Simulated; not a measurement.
What U does to GdBi (Fm-3m)

The geometry is a structure from the Materials Project, held fixed and not relaxed.

Common settings: PBE, 9×9×9 k mesh, Fermi–Dirac smearing of 0.08 eV. PAW means the program on its default frozen-core files; LAPW is all-electron LAPW. Site moments are integrated in spheres about the atoms, whose radii differ between the methods.

The reference run was typed so:

```yaml
crystal:
  lattice:
    - [0.0, 3.1941487437, 3.1941487437]
    - [3.1941487437, 0.0, 3.1941487437]
    - [3.1941487437, 3.1941487437, 0.0]
  atoms:
    - { symbol: Gd, position: [0.0, 0.0, 0.0], spin: 7.0 }
    - { symbol: Bi, position: [0.5, 0.5, 0.5] }
magnetization:
  spin_polarized: true
kpoints:
  mp_grid: { grid: [9, 9, 9] }
scf:
  occupations: { method: fermi_dirac, width: 0.08 }
hamiltonian:
  xc: pbe
  pseudopotentials: { kind: paw }
output:
  forces: true
  stress: true
  eigenvalues: true
  hubbard: { sites: [{ species: Gd, l: f }] }
  populations: true
```

Command: `dft run input.yaml --threads 1 --pin off --max-ram 3072MiB --backend cpu --events-out ev --progress --plain --runs-dir out`

The input for «U = 4 eV on Gd f, around-mean-field double counting» by LAPW differs from it in these lines, output keys apart:

```diff
-  pseudopotentials: { kind: paw }
+  pseudopotentials: { kind: all_electron, lapw: { basis_error: 0.0005 } }
+  hubbard: { sites: [{ species: Gd, l: f, u_eff: 4 }], double_counting: amf }
```

U is Dudarev's effective value on Löwdin-orthogonalised free-atom orbitals with fully localised double counting, unless a row says otherwise (a row with U and J takes Liechtenstein's form); the search for lower states is left at its default. Gaps are Kohn–Sham gaps on the k mesh over both spins.

| run | largest site moment PAW (μB) | largest site moment LAPW (μB) | gap PAW (eV) | gap LAPW (eV) | Gd f electrons PAW | electrons LAPW | P PAW (GPa) | P LAPW (GPa) |
| --- | --- | --- | --- | --- | --- | --- | --- | --- |
| no U | 6.93 | 6.97 | metal | metal | 7.16 | 7.15 | 0.5 | 0.5 |
| U = 2 eV on Gd f | 7.02 | 7.05 | metal | metal | 7.07 | 7.07 | 0.2 | 0.2 |
| U = 4 eV on Gd f | 7.05 | 7.08 | metal | metal | 7.04 | 7.04 | 0.2 | 0.2 |
| U = 6 eV on Gd f | 7.07 | 7.10 | metal | metal | 7.02 | 7.02 | 0.2 | 0.3 |
| U = 4 eV on Gd f, around-mean-field double counting | 6.93 | 6.96 | metal | metal | 7.16 | 7.16 | 0.5 | 0.5 |

Spin–orbit coupling is left out although heavy atoms are present. With open f shells a run can end in a state that isn't the lowest. The magnetic state is the one that this cell and start allow. It needn't be the compound's measured order, which may need a larger cell or be absent.

Timing: 10 timed runs behind this (inputs of 2 atoms) took 8.3 to 67 s of wall time each (median 31 s), on one thread of Arm Neoverse V2. The hosts were shared with other jobs. The program was a development build.
